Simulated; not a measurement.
## YGa2: hydrostatic pressure series

All numbers below come from an electronic-structure code, DFT PBE, scalar-relativistic, plane waves, PAW. Settings: 420 eV cutoff, 12×12×10 k-mesh, Gaussian smearing of 0.10 eV, no spin polarisation.

Starting point, cell and atoms relaxed:

```xyz
3
Lattice="4.2172 0.0000 0.0000 -2.1086 3.6522 0.0000 0.0000 0.0000 4.1161" Properties=species:S:1:pos:R:3 pbc="T T T"
Y     0.0000    0.0000    0.0000
Ga    0.0000    2.4348    2.0581
Ga    2.1086    1.2174    2.0581
```

Cell and atoms are relaxed at each pressure within the symmetry of the start, at zero temperature, so transitions that lower the symmetry aren't seen. The k-mesh given is that at zero pressure and may differ at others.

(1) Give the structure at -3 GPa.

Results:

(1)
```xyz
3
Lattice="4.2648 0.0000 0.0000 -2.1324 3.6934 0.0000 0.0000 0.0000 4.2150" Properties=species:S:1:pos:R:3 pbc="T T T"
Y     0.0000    0.0000    0.0000
Ga    0.0000    2.4623    2.1075
Ga    2.1324    1.2311    2.1075
```
Symmetry: P6/mmm, No. 191, hexagonal system. The conventional cell has a = 4.265 Å, b = 4.265 Å, c = 4.215 Å, α = 90.00°, β = 90.00°, γ = 120.00°. Around Y (site symmetry 6/mmm) lie 12 Ga at 3.24 Å. Ga (site symmetry -6m2) has 3 Ga at 2.46 Å as nearest neighbours.

Run times: 7 of the runs behind this (inputs of 3 atoms) took 19 to 55 s of wall time each (median 24 s), on one thread of Intel Xeon Platinum 8488C (Sapphire Rapids), where recorded. For example: PBE cell relaxation, 25 s. Some hosts were shared, so the times are rough. The program was a development build.
